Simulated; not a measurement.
Input and command of a plane-wave DFT calculation:

```yaml
crystal:
  lattice:
    - [0.0, 3.0585870696, 3.0585870696]
    - [3.0585870696, 0.0, 3.0585870696]
    - [3.0585870696, 3.0585870696, 0.0]
  atoms:
    - { symbol: Li, position: [0.5, 0.5, 0.5] }
    - { symbol: Li, position: [0.25, 0.25, 0.25] }
    - { symbol: Li, position: [0.75, 0.75, 0.75] }
    - { symbol: P, position: [0.0, 0.0, 0.0] }
basis:
  ecutwfc: 420
kpoints:
  mp_grid: { grid: [6, 6, 6] }
hamiltonian:
  xc: lda
scf:
  occupations: { method: gaussian, width: 0.1 }
output:
  forces: true
  stress: true
  eigenvalues: true
```

```bash
dft run input.yaml --threads 1 --pin off --max-ram 2560MiB --backend cpu --events-out ev --progress --plain --runs-dir out
```

Processor: Oxide Virtual Turin-like Processor (Zen 5), 1 thread, on a host shared with other jobs.

Q: Estimate time, memory and problem size.

A: About 0.75 s on 1 thread of Oxide Virtual Turin-like Processor (Zen 5) (shared host), peak memory 0.33 GiB. It solves 11 bands at 16 k points (the mesh reduced by symmetry) with about 1139 plane waves, in 6 SCF iterations.
